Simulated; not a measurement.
**BaF2 (Frankdicksonite): relaxation of cell and atoms with PBE**

BaF2 (Frankdicksonite):

```
Ba F
1.0
     0.00000    3.10005    3.10005
     3.10005    0.00000    3.10005
     3.10005    3.10005    0.00000
Ba F
1 2
Direct
  0.00000 0.00000 0.00000
  0.75000 0.75000 0.75000
  0.25000 0.25000 0.25000
```

```
Program             : unnamed code
Task                : relaxation of cell and atoms
Functional          : PBE
Potentials or basis : PseudoDojo stringent (PBE files)
Cutoff              : 1143 eV
Density cutoff      : 4572 eV
k mesh              : 8 × 8 × 8
Occupations         : fermi-dirac, width 0.05 eV
Spin                : no spin polarisation
```

The relaxed volume is 20.24 Å³/atom and the relaxed cell is a = 4.412 Å, b = 4.412 Å, c = 4.412 Å, α = 60.00°, β = 60.00°, γ = 60.00°. The space group after relaxing (to 0.05 Å) is Fm-3m (No. 225) and the energy gained by relaxing is 1.3 meV/atom. The ionic steps are 3, the pressure after relaxing is 0.0 GPa and the band gap on the k mesh is 6.76 eV, indirect (least direct gap 6.85 eV).

Step by step:
```tsv
step	energy change (eV)	largest force (eV/Å)	volume (Å³)
1	0.0000	0.0000	59.58
2	-0.0038	0.0000	60.73
3	-0.0039	0.0000	60.73
```

Final structure:
```
Ba F
1.0
     0.00000    3.11978    3.11978
     3.11978    0.00000    3.11978
     3.11978    3.11978    0.00000
Ba F
1 2
Direct
  0.00000 0.00000 0.00000
  0.75000 0.75000 0.75000
  0.25000 0.25000 0.25000
```

Levels at points of the mesh, in eV from the valence-band top:
```csv
k point,band 10,band 11,band 12,band 13,band 14,band 15
"(0.00, 0.00, 0.00)",-0.08,-0.08,-0.08,6.76,9.22,9.22
"(0.00, 0.00, -0.50)",-0.36,-0.17,-0.17,9.08,9.19,9.19
"(0.00, -0.50, -0.50)",-0.32,-0.32,-0.14,7.29,9.01,10.66
```

Wall time 14 s on 2 threads of Arm Neoverse V2, with other jobs on the host, peak memory 0.46 GiB.

Caveat: the plane-wave basis is chosen anew once the cell has moved, so the energies of steps on either side of that aren't comparable; spin-orbit coupling is left out, which moves the levels of the heavy elements. PBE usually gives volumes a little too large and moduli too small.
